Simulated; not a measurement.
**Ni₂Ge (Pnma) under several functionals**

Plane-wave DFT with scalar-relativistic PAW potentials. The same structure was relaxed (cell and atoms, symmetry kept) in separate runs at each level. Whether it is the stable form of this composition wasn't checked. No spin polarisation.

Task: How do the levels PBE, PBEsol, r2SCAN compare?

Result:
```csv
level,cutoff (eV),k mesh,V (Å³/atom),a (Å),b (Å),c (Å),B0 (GPa)
PBEsol,420,8×10×6,11.445,5.049,3.788,7.181,190
r2SCAN,500,8×10×6,11.558,5.099,3.786,7.185,–
PBE,420,8×10×6,11.988,5.156,3.835,7.275,–
```

The usual order of volumes, PBEsol < PBE, holds here (11.445, 11.988 Å³/atom). As a rule PBEsol, built on the gradient expansion of slowly varying densities, lies between LDA and PBE; PBE's stronger gradient term for exchange weakens bonds. r2SCAN lies 3.6 % under PBE in volume.

Timing: 7 of the runs behind this (inputs of 12 atoms) took 91 s to 19 min of wall time each (median 1.8 min), on 2 to 4 threads of various AMD EPYC, Arm Neoverse and Intel Xeon processors. The hosts were shared, so the times are rough. The program was a development build.
